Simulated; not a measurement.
Wanted: the native input for a run.

```yaml
Task: band structure
Functional: r2SCAN
Potentials_or_basis: built-in PAW
Cutoff: "500 eV (not typed: the program's choice for these potentials)"
k_mesh: 9 × 9 × 4
Occupations: fermi-dirac, width 0.05 eV
Spin: no spin polarisation
Path: "[[\"X\", \"G\", \"Y\"], [\"L\", \"G\", \"Z\"], [\"N\", \"G\", \"M\"], [\"R\", \"G\"]]"
Points_for_each_segment_of_the_path: 14
```

The system is NbAs2.

```
Nb As
1.0
     4.68400   -1.69800    0.00000
     4.68400    1.69800    0.00000
    -3.83093    0.00000    6.79326
Nb As
2 4
Direct
  0.84260 0.84260 0.80350
  0.15740 0.15740 0.19650
  0.14000 0.14000 0.52800
  0.86000 0.86000 0.47200
  0.59410 0.59410 0.89160
  0.40590 0.40590 0.10840
```

One way to write it, as run:

input.yaml

```yaml
crystal:
  lattice:
    - [4.684, -1.698, 0.0]
    - [4.684, 1.698, 0.0]
    - [-3.8309299028, 0.0, 6.79325968]
  atoms:
    - { symbol: Nb, position: [0.8426, 0.8426, 0.8035] }
    - { symbol: Nb, position: [0.1574, 0.1574, 0.1965] }
    - { symbol: As, position: [0.14, 0.14, 0.528] }
    - { symbol: As, position: [0.86, 0.86, 0.472] }
    - { symbol: As, position: [0.5941, 0.5941, 0.8916] }
    - { symbol: As, position: [0.4059, 0.4059, 0.1084] }
hamiltonian:
  xc: r2scan
  pseudopotentials: { kind: paw }
kpoints:
  mp_grid: { grid: [9, 9, 4] }
  band_path:
    path:
      - [[0.5, 0.5, -0.5], [0.0, 0.0, 0.0], [0.0, 0.0, 0.5]]
      - [[0.5, 0.5, 0.0], [0.0, 0.0, 0.0], [0.0, -0.5, 0.0]]
      - [[0.5, 0.0, -0.5], [0.0, 0.0, 0.0], [0.0, -0.5, 0.5]]
      - [[0.5, 0.0, 0.0], [0.0, 0.0, 0.0]]
    npoints: 14
scf:
  occupations: { method: fermi_dirac, width: 0.05 }
  n_extra_bands: 15
output:
  forces: true
  stress: true
  eigenvalues: true
  fatbands: false
```

Potentials or basis: built-in PAW.

Run with:

```bash
$ dft run input.yaml --threads 2 --pin off --max-ram 5632MiB --backend cpu --events-out ev --progress --plain --runs-dir out
```

Results of the run:

```yaml
Pressure: 1.3 GPa
Largest_force: 0.172 eV/Å
Band_gap_on_the_k_mesh: none (metal or under the smearing width)
```

Caveat: the PAW data sets come from PBE, with cores solved anew for the run's functional, which leaves a small shift of forces and pressure.

Wall time 91 s on 2 threads of Arm Neoverse N1 (shared host), peak memory 1.1 GiB.
